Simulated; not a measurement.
Input and command of a calculation (plane waves; scalar-relativistic PAW potentials unless the input names others):

```yaml
crystal:
  lattice:
    - [2.2015871003, -2.2015871003, 0.0]
    - [2.2015871003, 0.0, -2.2015871003]
    - [10.6411510906, 7.8889470565, 7.8889470565]
  atoms:
    - { symbol: Al, position: [0.83507014, -0.16492986, 0.3958] }
    - { symbol: Al, position: [0.2378534733, 0.2378534733, 0.2291333333] }
    - { symbol: Al, position: [0.4322868067, 0.4322868067, 0.5624666667] }
    - { symbol: Al, position: [0.62672014, 0.62672014, 0.8958] }
    - { symbol: Al, position: [0.0295034733, 0.0295034733, 0.7291333333] }
    - { symbol: Al, position: [0.6406368067, 0.6406368067, 0.0624666667] }
    - { symbol: "N", position: [0.4843743067, 0.4843743067, 0.4374666667] }
    - { symbol: "N", position: [0.88715764, -0.11284236, 0.2708] }
    - { symbol: "N", position: [0.0815909733, 0.0815909733, 0.6041333333] }
    - { symbol: "N", position: [0.2760243067, 0.2760243067, 0.9374666667] }
    - { symbol: "N", position: [-0.32119236, -0.32119236, 0.7708] }
    - { symbol: "N", position: [0.2899409733, 0.2899409733, 0.1041333333] }
basis:
  ecutwfc: 420
  ecutrho_ratio: 2
kpoints:
  mp_grid: { grid: [8, 8, 2] }
hamiltonian:
  xc: pbe
scf:
  occupations: { method: gaussian, width: 0.05 }
  max_iter: 75
output:
  forces: true
  eigenvalues: true
  stress: true
```

```bash
dft run input.yaml --threads 2 --pin off --max-ram 5120MiB --backend cpu --events-out ev --progress --plain --runs-dir out
```

Abridged log:
```
Warning: basis.ecutrho_ratio = 2 (ecutrho = 840 eV) is below the records' recommended 1680 eV
Basis set: ecut = 420 eV, 2499 PW (Γ), exchange–correlation on 36×36×180 points (8 copies of the dense FFT grid, shifted against one another)
Bands: 36, of which v1, the nominal top of the filled ones, is band 24 counted from 1 (23 counted from 0)
Symmetry: 2 space group operations
k-points: 42 of 128 (time reversal used)
SCF iter   1: F=—  HF=-5543.414827 eV  |F-HF|=—  |Δ(HF+E_count)|=         —  Δρ=2.51e-3  dr2=2.20e-2  ethr=1.77e-3  ⟨swp⟩=7.4  Hψ=8110  notcnv=0  defer=83
SCF iter   2: F=—  HF=-5543.411229 eV  |F-HF|=—  |Δ(HF+E_count)|=   3.60e-3  Δρ=1.14e-3  dr2=5.47e-3  ethr=4.58e-5  ⟨swp⟩=1.4  Hψ=1976  notcnv=0  defer=155
SCF iter   3: F=—  HF=-5543.410445 eV  |F-HF|=—  |Δ(HF+E_count)|=   7.84e-4  Δρ=4.26e-4  dr2=9.50e-4  ethr=1.14e-5  ⟨swp⟩=2.9  Hψ=2018  notcnv=0  defer=44
automatic band count: iteration 3 solves 33 bands in place of 36: the levels show a gap, and the empty bands left out lie too high to hold charge; the band table lists the bands solved (type scf.n_extra_bands for more)
SCF iter   4: F=—  HF=-5543.410242 eV  |F-HF|=—  |Δ(HF+E_count)|=   2.04e-4  Δρ=1.83e-4  dr2=9.60e-5  ethr=1.98e-6  ⟨swp⟩=2.1  Hψ=1807  notcnv=0  defer=44
SCF iter   5: F=—  HF=-5543.411938 eV  |F-HF|=—  |Δ(HF+E_count)|=   1.70e-3  Δρ=4.73e-5  dr2=6.07e-6  ethr=2.00e-7  ⟨swp⟩=2.1  Hψ=2031  notcnv=0  defer=46
SCF iter   6: F=—  HF=-5543.411937 eV  |F-HF|=—  |Δ(HF+E_count)|=   1.02e-6  Δρ=2.15e-5  dr2=6.62e-7  ethr=1.26e-8  ⟨swp⟩=2.0  Hψ=1982  notcnv=0  defer=49
SCF iter   7: F=-5543.411937 eV  HF=-5543.411937 eV  |F-HF|=1.64e-8  |Δ(HF+E_count)|=   1.28e-7  Δρ=4.85e-6  dr2=3.46e-8  ethr=2.08e-10  ⟨swp⟩=11.1  Hψ=6330  notcnv=0
SCF 1 converged in 7 iterations: F = -5543.411937 eV  dr2 = 3.46e-8
SCF converged after 7 iterations
Free energy (F): -5543.411937 eV
Harris-Foulkes:  -5543.411937 eV  (|F-HF|=1.64e-8)
Internal energy: -5543.411937 eV  (E = F + TS)
E sigma→0 (E₀):  -5543.411937 eV
Fermi energy:    8.510529 eV
--- Forces (eV/Å), atoms counted from 1 ---
  atom   1  Al     0.03576606     0.03308031     0.03308031
  atom   2  Al     0.21070947     0.11291845     0.11291845
  atom   3  Al     0.03636127     0.03559845     0.03559845
  atom   4  Al    -1.10529765    -0.71595062    -0.71595062
  atom   5  Al     0.05329647     0.04293193     0.04293193
  atom   6  Al     0.67580560     0.02945280     0.02945280
  atom   7  N     -0.03199519    -0.03434029    -0.03434029
  atom   8  N     -0.02186576    -0.02714243    -0.02714243
  atom   9  N     -0.03898826    -0.03456780    -0.03456780
  atom  10  N     -0.78614805     0.28589422     0.28589422
  atom  11  N     -0.06657108    -0.05973452    -0.05973452
  atom  12  N      1.03912137     0.33199353     0.33199353
--- Stress (GPa, compression-positive) ---
        4.823418       3.785915       3.785915
        3.785924      -2.594189       2.990013
        3.785924       2.990013      -2.594189
  P = ⅓ Tr σ = -0.1217 GPa (-1.217 kbar)
settings of this run that can trade accuracy for cost: basis.ecutrho_ratio < 4. Do not mix this run's numbers with those of runs without the same settings; the input reference describes each key
```

One setting here is unusual or wrong in general: a density cutoff too low for products of the waves, which reach up to 4 times the waves' cutoff (basis.ecutrho_ratio: not typed → 2). For this cell it did little harm to the result: the run converged in 7 SCF iterations (reference: 7) with an energy at zero smearing 0.35 meV/atom below the reference's, pressure -0.12 GPa, largest force 1.499 eV/Å, gap on the mesh 2.66 eV. A reference run from the same start on usual settings converged with pressure -0.22 GPa, largest force 1.500 eV/Å, gap on the mesh 2.66 eV.

The run took 6.8 s on 2 threads of Arm Neoverse V2, with other jobs on the host, peak memory 0.39 GiB.